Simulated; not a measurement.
# CaF2 (Fluorite): the effect of functional

Crystal: CaF2 (Fluorite).

```
Ca F
1.0
     0.00000    2.67525    2.67525
     2.67525    0.00000    2.67525
     2.67525    2.67525    0.00000
Ca F
1 2
Direct
  0.00000 0.00000 0.00000
  0.75000 0.75000 0.75000
  0.25000 0.25000 0.25000
```

The cell isn't the ideal one: volume scaled by 0.94.

Alike in all runs:

- Program: an electronic-structure code
- Task: single point
- Potentials or basis: all-electron LAPW, scalar-relativistic
- Basis error allowed: 0.002 eV/atom
- k mesh: 8 × 8 × 8
- Occupations: fermi-dirac, width 0.05 eV
- Spin: no spin polarisation

| functional | cutoff | gap on the mesh (eV) | pressure (GPa) |
| --- | --- | --- | --- |
| LDA | 249 eV (chosen from the basis error) | ? | ? |
| PBEsol | 250 eV (chosen from the basis error) | 7.47 | 3.7 |
| r2SCAN | 249 eV (chosen from the basis error) | 8.33 | 4.9 |

Q: What does the run with functional LDA give?

A: gap on the mesh 7.28 eV; pressure -1.3 GPa.

A k mesh can miss the band edges.

Wall time of the runs with 3 atoms in the input: LDA single point, 2.7 s; PBEsol single point, 3 s; r2SCAN single point, 3.6 s. They ran on 2 threads of Arm Neoverse V2. This isn't a like-for-like benchmark. The hosts were shared, and the program was a development build.
